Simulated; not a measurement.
Runs of the program on Re. It takes space group P6_3/mmc (No. 194, hexagonal). The conventional cell has a = 2.761 Å, b = 2.761 Å, c = 4.458 Å, α = 90.00°, β = 90.00°, γ = 120.00°. Re (site symmetry -6m2) has 12 Re at 2.74 to 2.76 Å as nearest neighbours.

```csv
level,pressure (GPa)
RPBE,(a)
revPBE,8.9
LDA,(b)
r2SCAN,-0.4
BLYP,19.6
PBEsol,-4.1
```

Alike in all rows: task band structure; potentials or basis all-electron LAPW, scalar-relativistic; no spin polarisation; cell as given; k mesh 11 × 11 × 6; cutoff (eV) 281; smearing fermi-dirac 0.05 eV; basis error allowed 0.001 eV/atom.

Question: Fill in the values left out.

Answer: (a) 10.0; (b) -10.0.

Runs at the PBE level aren't shown here.

Run times: 6 timed runs behind this (inputs of 2 atoms) took 31 to 36 s of wall time each (median 32 s), on one thread of Arm Neoverse V2. The hosts were shared, and the program was a development build.
